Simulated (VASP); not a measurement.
# Cr (P6_3/mmc) in VASP: further runs

Runs on Cr. Level: PBEsol. Tasks: single point.

Program: VASP 6.6.1. These are calculated values, not measurements. Logs are shortened: lines on timing, memory, paths and dates and some standing lists are left out, and cuts for length are marked.

### 1 The structure

The structure is hexagonal, space group P6_3/mmc (No. 194). The conventional cell has a = 2.714 Å, b = 2.714 Å, c = 4.410 Å, α = 90.00°, β = 90.00°, γ = 120.00°. Around Cr (site symmetry -6m2) lie 12 Cr at 2.71 Å.

This isn't the form of Cr at room conditions, which is bcc.

### 2 Single point, PBEsol, collinear spin, ferromagnetic start

File INCAR:

```
SYSTEM = Cr
ADDGRID = .FALSE.
ALGO = Normal
EDIFF = 1E-6
ENCUT = 350
GGA = PS
ISIF = 2
ISMEAR = 1
ISPIN = 2
LASPH = .TRUE.
LCHARG = .FALSE.
LMAXMIX = 4
LORBIT = 11
LREAL = .FALSE.
LWAVE = .FALSE.
MAGMOM = 3 3
NELM = 100
PREC = Accurate
SIGMA = 0.1
```

File KPOINTS:

```
k-points
0
G
  15 15 8
  0 0 0
```

File POSCAR:

```
Cr
1.0
    2.7140000000      0.0000000000      0.0000000000
   -1.3570000000      2.3503929459      0.0000000000
    0.0000000000      0.0000000000      4.4100000000
Cr
2
Direct
    0.6666666667      0.3333333333      0.7500000000
    0.3333333333      0.6666666667      0.2500000000
```

Potentials or basis: VASP PAW PBE potentials, release 64 (Cr_pv).

Started as:

```sh
$ cat potpaw_PBE.64/Cr_pv/POTCAR > POTCAR
$ mpirun -np 1 vasp_std > vasp.out
```

OUTCAR:

```text
SYSTEM = Cr
   EDIFF = 1E-6
   ENCUT = 350
   GGA = PS
   ISIF = 2
   ISMEAR = 1
   ISPIN = 2
   LASPH = .TRUE.
   LORBIT = 11
   LREAL = .FALSE.
   NELM = 100
   PREC = Accurate

 Found    135 irreducible k-points:

 Following reciprocal coordinates:
            Coordinates               Weight
  0.000000  0.000000  0.000000      1.000000
  0.066667 -0.000000  0.000000      6.000000
  0.133333  0.000000  0.000000      6.000000
  0.200000 -0.000000  0.000000      6.000000
  0.266667  0.000000  0.000000      6.000000
  0.333333  0.000000  0.000000      6.000000
   k-points           NKPTS =    135   k-points in BZ     NKDIM =    135   number of bands    NBANDS=     19
   number of dos      NEDOS =    301   number of ions     NIONS =      2
   total plane-waves  NPLWV =   9072
   dimension x,y,z NGX =    18 NGY =   18 NGZ =   28
   dimension x,y,z NGXF=    36 NGYF=   36 NGZF=   56
   ions per type =               2
   NGX,Y,Z   is equivalent  to a cutoff of  11.03, 11.03, 10.56 a.u.
   NGXF,Y,Z  is equivalent  to a cutoff of  22.05, 22.05, 21.11 a.u.
 SYSTEM =  Cr
   PREC   = accura    normal or accurate (medium, high low for compatibility)
   ISTART =      0    job   : 0-new  1-cont  2-samecut
   ICHARG =      2    charge: 1-file 2-atom 10-const
   ISPIN  =      2    spin polarized calculation?
   LNONCOLLINEAR =      F non collinear calculations
   LSORBIT =      F    spin-orbit coupling
   LASPH  =      T    aspherical Exc in radial PAW
   ENCUT  =  350.0 eV  25.72 Ry    5.07 a.u.   4.14  4.14  6.73*2*pi/ulx,y,z
   NELM   =    100;   NELMIN=  2; NELMDL= -5     # of ELM steps
   EDIFF  = 0.1E-05   stopping-criterion for ELM
   LREAL  =      F    real-space projection
   EDIFFG = 0.1E-04   stopping-criterion for IOM
   NSW    =      0    number of steps for IOM
   IBRION =     -1    ionic relax: 0-MD 1-quasi-New 2-CG
   NFREE  =      0    steps in history (QN), initial steepest desc. (CG)
   ISIF   =      2    stress and relaxation
   ISYM   =      2    0-nonsym 1-usesym 2-fastsym
   POTIM  = 0.5000    time-step for ionic-motion
   TEBEG  =    0.0;   TEEND  =   0.0 temperature during run
   PSTRESS=    0.0 pullay stress
   NELECT =      24.0000    total number of electrons
   NUPDOWN=      -1.0000    fix difference up-down
   EMIN   =  10.00;   EMAX   =-10.00  energy-range for DOS
   EFERMI =   0.00;   METHOD = LEGACY
   ISMEAR =     1;   SIGMA  =   0.10  broadening in eV -4-tet -1-fermi 0-gaus
   EFERMI_NEDOS =   21; number of points for ismear=-14 and -15
   IALGO  =     38    algorithm
   IMIX   =      4    mixing-type and parameters
     AMIX     =   0.40;   BMIX     =  1.00
     AMIX_MAG =   1.60;   BMIX_MAG =  1.00
  volume/ion in A,a.u.               =      14.07        94.92
  Fermi-wavevector in a.u.,A,eV,Ry     =   1.552681  2.934142 32.801180  2.410819
  Thomas-Fermi vector in A             =   2.657021
   LORBIT       =     11    0 simple, 1 ext, 2 COOP (PROOUT), +10 PAW based schemes
   GGA     = PS    functional components
   LHFCALC =     F    Hartree Fock is set to
   AEXX    =    0.0000 exact exchange contribution
   IVDW    =     0    specifies the selected vdW correction
   LEPSILON=     F    determine dielectric tensor
   LRPA    =     F    only Hartree local field effects (RPA)
 spin polarized calculation
 Methfessel and Paxton  Order N= 1 SIGMA  =   0.10
  energy-cutoff  :      350.00
  volume of cell :       28.13
 maximum number of plane-waves:       428
 NGX is ok and might be reduce to    18
   NGX =  9   NGY =  9   NGZ = 13

 number of electron      23.9999986 magnetization       1.8145961

 Free energy of the ion-electron system (eV)
  ---------------------------------------------------
  ext. energy  EPLUGINS =         0.00000000
  ---------------------------------------------------
  free energy    TOTEN  =       -18.90990179 eV

  energy without entropy =      -18.91040519  energy(sigma->0) =      -18.91006959

 E-fermi :   8.1404     XC(G=0): -12.6948

 val. band max:        8.1366733325   @ k =   0.2667   0.2667   0.0000
 cond. band min:       8.1442135264   @ k =   0.4000   0.0667   0.2500
 fundamental gap:      0.0075401939
 Fermi energy:         8.1404050636

 spin component 1

 k-point     1 :       0.0000    0.0000    0.0000
  band No.  band energies     occupation
      1     -35.1705      1.00000
      2     -34.8274      1.00000
      3     -34.8274      1.00000
      4     -34.7599      1.00000
      5     -34.7599      1.00000
      6     -34.6791      1.00000
      7       0.9683      1.00000
      8       4.5556      1.00000
      9       7.4634      1.00000
     10       7.4634      1.00000
     11       7.5154      1.00000
     12       7.8318      1.00006
     13       7.8318      1.00006
     14       8.2833     -0.03066
     15       8.2833     -0.03066
     16       8.5281     -0.00000
     17       9.5224     -0.00000
     18       9.5224     -0.00000
     19      14.9731      0.00000

 k-point     2 :       0.0667   -0.0000    0.0000
  band No.  band energies     occupation
      1     -35.1635      1.00000
      2     -34.8432      1.00000
      3     -34.8324      1.00000
      4     -34.7766      1.00000
      5     -34.7625      1.00000
      6     -34.6818      1.00000
      7       1.1067      1.00000
      8       4.6563      1.00000
      9       7.2670      1.00000
     10       7.5446      1.00000
     11       7.6785      1.00000
     12       7.7853      1.00000
     13       7.9042      1.00210
     14       7.9772      1.02160
     15       8.2273     -0.00574
     16       8.2700     -0.03476
     17       9.5477     -0.00000
     18      10.1541      0.00000
     19      14.9735      0.00000

 k-point     3 :       0.1333    0.0000    0.0000
  band No.  band energies     occupation
      1     -35.1432      1.00000
      2     -34.8873      1.00000
      3     -34.8464      1.00000
      4     -34.8222      1.00000
      5     -34.7698      1.00000
      6     -34.6902      1.00000
      7       1.5114      1.00000
      8       4.9299      1.00000
      9       6.9967      1.00000
     10       7.2570      1.00000
     11       7.6269      1.00000
     12       7.7812      1.00000
     13       7.9224      1.00428
     14       8.0819      0.91334
     15       8.1142      0.71366
     16       8.1495      0.42303
     17       9.6067     -0.00000
     18      11.2038      0.00000
     19      14.9746      0.00000

 k-point     4 :       0.2000   -0.0000    0.0000
  band No.  band energies     occupation
      1     -35.1114      1.00000
      2     -34.9530      1.00000
      3     -34.8881      1.00000
      4     -34.8664      1.00000
      5     -34.7808      1.00000
      6     -34.7038      1.00000
      7       2.1485      1.00000
      8       5.2702      1.00000
      9       6.6154      1.00000
     10       6.7288      1.00000
     11       7.4670      1.00000
     12       7.8914      1.00121
     13       7.9865      1.02586
     14       8.1481      0.43539
     15       8.2252     -0.00136
     16       8.4370     -0.00011
     17       9.6713     -0.00000
     18      12.3763      0.00000
     19      14.9786      0.00000

 k-point     5 :       0.2667    0.0000    0.0000
  band No.  band energies     occupation
      1     -35.0714      1.00000
      2     -35.0289      1.00000
      3     -34.9620      1.00000
      4     -34.8890      1.00000
      5     -34.7943      1.00000
      6     -34.7232      1.00000
      7       2.9495      1.00000
      8       5.4562      1.00000
      9       6.0908      1.00000
     10       6.5901      1.00000
     11       7.4071      1.00000
     12       7.6955      1.00000
     13       7.8054      1.00001
     14       8.6009     -0.00000
     15       8.6415     -0.00000
     16       8.8304     -0.00000
     17       9.7242     -0.00000
     18      13.6283      0.00000
     19      14.9860      0.00000

 k-point     6 :       0.3333    0.0000    0.0000
  band No.  band energies     occupation
      1     -35.1020      1.00000
      2     -35.0310      1.00000
      3     -35.0275      1.00000
      4     -34.9100      1.00000
      5     -34.8073      1.00000
      6     -34.7470      1.00000
      7       3.7870      1.00000
      8       5.3719      1.00000
      9       5.6930      1.00000
     10       6.6095      1.00000
     11       7.5244      1.00000
     12       7.5496      1.00000
     13       7.6374      1.00000
     14       9.0680     -0.00000
     15       9.2083     -0.00000
     16       9.2394     -0.00000
     17       9.7607     -0.00000
     18      14.9288      0.00000
     19      15.0492      0.00000

 [... further k-points ...]

 spin component 2

 k-point     1 :       0.0000    0.0000    0.0000
  band No.  band energies     occupation
      1     -34.3996      1.00000
      2     -33.9658      1.00000
      3     -33.9658      1.00000
      4     -33.8978      1.00000
      5     -33.8971      1.00000
      6     -33.8971      1.00000
      7       1.3093      1.00000
      8       5.0539      1.00000
      9       8.1538      0.38794
     10       8.2312     -0.01269
     11       8.2312     -0.01269
     12       8.6171     -0.00000
     13       8.6171     -0.00000
     14       8.8278     -0.00000
     15       9.1025     -0.00000
     16       9.1025     -0.00000
     17      10.3712      0.00000
     18      10.3712      0.00000
     19      15.9484      0.00000

 k-point     2 :       0.0667   -0.0000    0.0000
  band No.  band energies     occupation
      1     -34.3925      1.00000
      2     -33.9820      1.00000
      3     -33.9710      1.00000
      4     -33.9142      1.00000
      5     -33.9006      1.00000
      6     -33.8998      1.00000
      7       1.4478      1.00000
      8       5.1558      1.00000
      9       7.9809      1.02332
     10       8.3142     -0.01692
     11       8.3674     -0.00304
     12       8.4442     -0.00008
     13       8.5656     -0.00000
     14       8.6911     -0.00000
     15       9.0436     -0.00000
     16       9.0441     -0.00000
     17      10.3981      0.00000
     18      10.8770      0.00000
     19      15.9481      0.00000

 k-point     3 :       0.1333    0.0000    0.0000
  band No.  band energies     occupation
      1     -34.3717      1.00000
      2     -34.0272      1.00000
      3     -33.9853      1.00000
      4     -33.9610      1.00000
      5     -33.9091      1.00000
      6     -33.9072      1.00000
      7       1.8533      1.00000
      8       5.4343      1.00000
      9       7.7098      1.00000
     10       7.7942      1.00001
     11       8.3839     -0.00154
     12       8.5566     -0.00000
     13       8.6120     -0.00000
     14       8.8910     -0.00000
     15       8.9060     -0.00000
     16       8.9186     -0.00000
     17      10.4607      0.00000
     18      11.8510      0.00000
     19      15.9524      0.00000

 k-point     4 :       0.2000   -0.0000    0.0000
  band No.  band energies     occupation
      1     -34.3392      1.00000
      2     -34.0945      1.00000
      3     -34.0284      1.00000
      4     -34.0057      1.00000
      5     -33.9230      1.00000
      6     -33.9184      1.00000
      7       2.4933      1.00000
      8       5.7904      1.00000
      9       7.1897      1.00000
     10       7.4201      1.00000
     11       8.2128      0.03218
     12       8.6919     -0.00000
     13       8.7437     -0.00000
     14       8.9062     -0.00000
     15       8.9331     -0.00000
     16       9.2368     -0.00000
     17      10.5288      0.00000
     18      12.9819      0.00000
     19      15.9744      0.00000

 k-point     5 :       0.2667    0.0000    0.0000
  band No.  band energies     occupation
      1     -34.2983      1.00000
      2     -34.1723      1.00000
      3     -34.1039      1.00000
      4     -34.0288      1.00000
      5     -33.9428      1.00000
      6     -33.9321      1.00000
      7       3.3042      1.00000
      8       6.0200      1.00000
      9       6.6889      1.00000
     10       7.2298      1.00000
     11       8.1257      0.62288
     12       8.4876     -0.00001
     13       8.5495     -0.00000
     14       9.3240     -0.00000
     15       9.3997     -0.00000
     16       9.6404     -0.00000
     17      10.5844      0.00000
     18      14.2022      0.00000
     19      16.0163      0.00000

 k-point     6 :       0.3333    0.0000    0.0000
  band No.  band energies     occupation
      1     -34.2534      1.00000
      2     -34.2472      1.00000
      3     -34.1745      1.00000
      4     -34.0503      1.00000
      5     -33.9671      1.00000
      6     -33.9453      1.00000
      7       4.1716      1.00000
      8       5.9785      1.00000
      9       6.3074      1.00000
     10       7.1882      1.00000
     11       8.2319     -0.01396
     12       8.3095     -0.01893
     13       8.3693     -0.00282
     14       9.8833     -0.00000
     15       9.8918     -0.00000
     16      10.0606     -0.00000
     17      10.6226      0.00000
     18      15.4732      0.00000
     19      15.9065      0.00000

 [... further k-points ...]

------------------------ aborting loop because EDIFF is reached ----------------------------------------

  FORCE on cell =-STRESS in cart. coord.  units (eV):
  Direction    XX          YY          ZZ          XY          YZ          ZX
  --------------------------------------------------------------------------------------
  -------------------------------------------------------------------------------------
  Total       -5.9423984     -5.9423984     -5.1900793      0.0000000      0.0000000      0.0000000
  in kB     -338.4413679   -338.4413679   -295.5940359      0.0000000      0.0000000      0.0000000
  external PRESSURE =    -324.1589239 kB  Pullay stress =       0.0000000 kB

 VOLUME and BASIS-vectors are now :
 -----------------------------------------------------------------------------
  energy-cutoff  :      350.00
  volume of cell :       28.13
      direct lattice vectors                 reciprocal lattice vectors
     2.714000000  0.000000000  0.000000000     0.368459838  0.212730387  0.000000000
    -1.357000000  2.350392946  0.000000000     0.000000000  0.425460773  0.000000000
     0.000000000  0.000000000  4.410000000     0.000000000  0.000000000  0.226757370

 POSITION                                       TOTAL-FORCE (eV/Angst)
 -----------------------------------------------------------------------------------
      1.35700      0.78346      3.30750        -0.000000      0.000000      0.000000
     -0.00000      1.56693      1.10250         0.000000      0.000000      0.000000
 -----------------------------------------------------------------------------------
    total drift:                               -0.000000      0.000000     -0.000000

  FREE ENERGIE OF THE ION-ELECTRON SYSTEM (eV)
  ---------------------------------------------------
  free  energy   TOTEN  =       -18.9099017858 eV

  energy  without entropy=      -18.9104051916  energy(sigma->0) =      -18.91006959

 total charge

# of ion       s       p       d       tot
------------------------------------------
    1        0.376   6.282   4.050  10.708
    2        0.376   6.282   4.050  10.708
--------------------------------------------------
tot          0.751  12.564   8.100  21.416

 magnetization (x)

# of ion       s       p       d       tot
------------------------------------------
    1        0.001   0.024   0.813   0.838
    2        0.001   0.024   0.813   0.838
--------------------------------------------------
tot          0.002   0.048   1.626   1.677
```

It took 70 s on 1 thread of Intel Xeon Platinum 8488C (Sapphire Rapids), shared host; peak memory 0.17 GiB.

These settings aren't checked as converged: the numbers below hold their error.

What came out:

| Item | Value |
| --- | --- |
| Free energy | -18.9099 eV |
| Pressure | -32.4 GPa |
| Band gap on the k mesh | none (metal or under the smearing width) |
| Net moment | 1.81 μB per cell |
| Site moments | Cr +0.84 μB |
| Valence electrons inside the program's atomic spheres | Cr 10.71 |

Caveat: the pressure on the cell as given is tens of GPa; the PAW data sets were made with another functional, which shifts forces and pressure a little.

### 3 Single point, PBEsol, collinear spin, ferromagnetic start

INCAR: that of step 2 with these lines changed.

```diff
@@ -4,3 +4,3 @@
 EDIFF = 1E-6
-ENCUT = 350
+ENCUT = 300
 GGA = PS
```

File KPOINTS:

```
k-points
0
G
  17 17 9
  0 0 0
```

POSCAR is that of step 2.

Potentials or basis: VASP PAW PBE potentials, release 64 (Cr_pv).

Started as:

```sh
$ cat potpaw_PBE.64/Cr_pv/POTCAR > POTCAR
$ mpirun -np 1 vasp_std > vasp.out
```

Run time: 42 s. Hardware: 1 thread of Intel Xeon Platinum 8488C (Sapphire Rapids), shared host; peak memory 0.16 GiB.

The run converged, but some of its settings lie outside the range that counts as converged, so its numbers aren't taken as properties of the crystal.

Results:

```
Free energy                                           : -18.9137 eV
Band gap on the k mesh                                : none (metal or under the smearing width)
Net moment                                            : 1.84 μB per cell
Site moments                                          : Cr +0.85 μB
Valence electrons inside the program's atomic spheres : Cr 10.71
```

Caveat: the cutoff is under 1.25 times the usual one of these potentials, so pressure, stress and relaxed cells hold a basis-set (Pulay) error; the pressure on the cell as given is tens of GPa; the PAW data sets were made with another functional, which shifts forces and pressure a little.

### 4 For comparison

An earlier run on the cell as given: functional PBE; potentials or basis VASP PAW PBE potentials, release 64 (Cr_pv); cutoff 520 eV; k mesh 11 × 11 × 6; occupations fermi-dirac, width 0.05 eV; collinear spin, ferromagnetic start; starting moments [3.0, 3.0] μB.

- Pressure: -25.5 GPa
- Band gap on the k mesh: none (metal or under the smearing width)
- Net moment: 1.77 μB per cell
- Site moments: Cr +0.82 μB
- Valence electrons inside the program's atomic spheres: Cr 10.72
